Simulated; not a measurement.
Rb3Bi: frozen-core PAW against all-electron methods

```
Rb Bi
1.0
     0.00000    4.50836    4.50836
     4.50836    0.00000    4.50836
     4.50836    4.50836    0.00000
Rb Bi
3 1
Direct
  0.75000 0.75000 0.75000
  0.50000 0.50000 0.50000
  0.25000 0.25000 0.25000
  0.00000 0.00000 0.00000
```

Atoms are numbered in the order listed.

Structure from Materials Project entry mp-23304 (possibly hypothetical), not relaxed further.

Spin–orbit coupling is left out, though it moves levels of the heavy atoms by tenths of an eV or more.

Methods: DFT, r2SCAN, PAW with the program's default frozen-core files, scalar-relativistic; DFT, r2SCAN, all-electron PAW with datasets made for the crystal, scalar-relativistic; DFT, r2SCAN, all-electron LAPW, scalar-relativistic.

For PAW: a Γ-centred 8×8×8 k mesh, Fermi–Dirac smearing of 0.05 eV, cutoff 500 eV, no spin polarisation; the PAW files were made with PBE, and the program remakes their frozen cores for this functional. The crystal-made all-electron datasets (AE datasets) take a cutoff of 240 eV at this cell. LAPW targets a basis error of 1 meV/atom. The runs share mesh, smearing and spin set-up. Plane-wave (PAW) pressures include the program's estimate of the Pulay term.

Stress and pressure are positive in compression.

Levels count from the top of the valence band.

```
                      quantity     PAW  AE datasets    LAPW
                pressure (GPa)   -0.06        -0.06   -0.06
                 band gap (eV)   0.537        0.536   0.536
highest filled level at Γ (eV)  -0.123       -0.123  -0.123
  lowest empty level at Γ (eV)   0.537        0.536   0.536
highest filled level at L (eV)  -0.192       -0.192  -0.192
  lowest empty level at L (eV)   2.581        2.582   2.582
highest filled level at X (eV)   0.000        0.000   0.000
  lowest empty level at X (eV)   1.760        1.760   1.760
```

Timing: 3 timed runs behind this (inputs of 4 atoms) took 46 to 66 s of wall time each, on one thread of Arm Neoverse V2. Launch command: `dft run input.yaml --threads 1 --pin off --max-ram 4096MiB --backend cpu --events-out ev --progress --plain --runs-dir out`. The hosts were shared with other jobs. The program was a development build.
